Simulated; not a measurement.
A sound run on Co (P63/mmc), free moments (DFT, PBE, all-electron LAPW, scalar-relativistic):

```yaml
crystal:
  lattice:
    - [2.5074, 0.0, 0.0]
    - [-1.2537, 2.1714720974, 0.0]
    - [0.0, 0.0, 4.0699]
  atoms:
    - { symbol: Co, position: [0.3333333333, 0.6666666667, 0.25], spin: 2.0 }
    - { symbol: Co, position: [0.6666666667, 0.3333333333, 0.75], spin: 2.0 }
magnetization:
  spin_polarized: true
kpoints:
  mp_grid: { grid: [15, 15, 8] }
scf:
  occupations: { method: fermi_dirac, width: 0.08 }
  lower_state_search: "off"
hamiltonian:
  xc: pbe
  pseudopotentials: { kind: all_electron, lapw: { basis_error: 0.001 } }
output:
  forces: true
  stress: true
  eigenvalues: false
  populations: true
```

It converged in 12 iterations. Site moments (μB): Co1 1.69, Co2 1.69. Cell moment 3.27 μB. Pressure -3.94 GPa.

The input is then changed, output keys apart:

```diff
-  xc: pbe
+  xc: lda
```

Question: How does the run end?

Answer: The calculation finished and met its thresholds. Free energy -75708.4519 eV against -75835.1769 eV (not comparable, since the functional, the files or the filling changed), cell moment 3.22 μB, pressure -21.45 GPa.
```
settings of this run that can trade accuracy for cost: output.eigenvalues: false. Do not mix this run's numbers with those of runs without the same settings; the input reference describes each key
Co: projections on atomic orbitals take those of the free atom 1s2 2s2 2p6 3s2 3p6 3d7 4s2, of charge +0.00 (hamiltonian.pseudopotentials.projection_atoms)
LAPW: plane waves up to 8.963 Å⁻¹, error target 1.0e-3 eV per atom; small_component_spin mean_spin; Co in spheres of 1.249 Å, 17 of its electrons in bands, Dirac shells [] (how accurate: hamiltonian.pseudopotentials.lapw.basis_error, Limitations)
Engine: dft
Pseudopotentials: kind: all_electron
Pseudopotential: Co, LAPW, valence charge 17, lapw/all_electron/scalar/gaussian/Co, Koelling and Harmon's equation, gaussian nucleus
Functional definition: SPW92
  exchange = slater_x
  correlation = pw_c
Crystal: 2 atoms, lattice volume = 22.160 Å³
Basis set: ecut = 306.0749011682386 eV, 287 PW (Γ), exchange–correlation at level 2
Bands: 23, of which v1, the nominal top of the filled ones, is band 17 counted from 1 (16 counted from 0)
Symmetry: 24 space group operations
Space group: P63/mmc (ITA 194), of the structure as read, at distance tolerance 2.8e-5 Å
Magnetic group: BNS 194.263 (UNI 1493), of the structure as read, at distance tolerance 2.8e-5 Å
k-points: 135 of 1800
Non-local potential: Co, projectors of the file, none
Initial density: superposition of atomic densities (chi_scale 0.1, normalization cell)
Starting moments: Σ|m| = 4 μB on 2 of 2 sites
Initial wavefunctions: plane waves of lowest kinetic energy (no species holds an atomic orbital)
Functional: x = slater, c = lda
iter 1 solved again at ethr=3.12e-5 eV; its pass at ethr=1.00e-1 eV (dr2=1.06e-2 eV) is discarded
[...]
  E_xc         = -3119.500059
  E_electrostatic = -149381.397834  (all electrons and nuclei)
  E_smearing   = -0.039536  (= −TS)
  E_closure    = 0.000000  (closes the sum)
  E_atoms      = -75689.688605  (free atoms, spherical and without spin; not in F)
  Σ components = -75708.451891   (vs F -75708.451891, Δ=0.00e0)
  Basis errors (estimates in eV, not in F): energy 2.2e-4 per atom: plane waves 2.1e-4 (1.1e-4 summed), levels above the bands 4.3e-53, relativity 2.8e-9, radial functions 5.9e-6, core shells 6.5e-10; eigenvalues (radial functions only) 8.4e-7; not estimated: angular momenta, meshes, grids; target (lapw.basis_error) 1.0e-3; muffin-tin radii Co 1.249 Å
--- Forces (eV/Å), atoms counted from 1 ---
  atom   1  Co     0.00000000     0.00000000     0.00000000
  atom   2  Co    -0.00000000    -0.00000000     0.00000000
  max |Σ_I F_I| component: 4.63e-18 eV/Å
--- Stress (GPa, compression-positive) ---
      -21.001939       0.000000       0.000000
        0.000000     -21.001939       0.000000
        0.000000       0.000000     -22.359470
  P = ⅓ Tr σ = -21.4544 GPa (-214.544 kbar)
--- Löwdin populations: 2 sites ---
  site symbol       q [e]    m [muB]
     0     Co     26.7909     1.6600
     1     Co     26.7909     1.6600
  spilling = 0.007744 (of n_electrons = 54.000000)
settings of this run that can trade accuracy for cost: output.eigenvalues: false. Do not mix this run's numbers with those of runs without the same settings; the input reference describes each key
```

Run times: of two timed runs behind this (inputs of 2 atoms), the shorter took 60 s of wall time and the longer 68 s, on one thread of Intel Xeon Platinum 8275CL (Skylake/Cascade Lake). Launch command: `dft run input.yaml --threads 1 --pin off --max-ram 3072MiB --backend cpu --events-out ev --progress --plain --runs-dir out`. The hosts were shared, so the times are rough. The program was a development build.
